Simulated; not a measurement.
All numbers below come from DFT PBE, scalar-relativistic, plane waves, PAW. All cells share a 420 eV cutoff and Γ-centred k meshes spaced at most 0.3 Å⁻¹ (0.19 for metals, 2π included).

Temperature and zero-point effects are left out. Larger cells and other orderings weren't all tried, so the list isn't exhaustive. The k mesh leaves about 4 meV/atom of noise in metals. No run is spin-polarised.

Task: Which is lower for BaRh2, the MoSi2 (C11b) or the cubic Laves (C15) structure, and by how much?

Result: The cubic Laves (C15) structure, by 232 meV/atom. It takes 20.6 Å³/atom against 23.1.

Task: Which is lower for BaRh2, the cubic Laves (C15) or the fluorite structure, and by how much?

Result: The cubic Laves (C15) structure, by 1029 meV/atom. It takes 20.6 Å³/atom against 23.5.

Task: Which is lower for BaRh2, the MoSi2 (C11b) or the fluorite structure, and by how much?

Result: The MoSi2 (C11b) structure, by 797 meV/atom. It takes 23.1 Å³/atom against 23.5.

Run times: 5 of the runs behind this (PBE cell relaxation) took 10 s to 3.5 min of wall time each (median 53 s), on one thread of Arm Neoverse V1 (where recorded). Some hosts were shared, and the program was a development build.
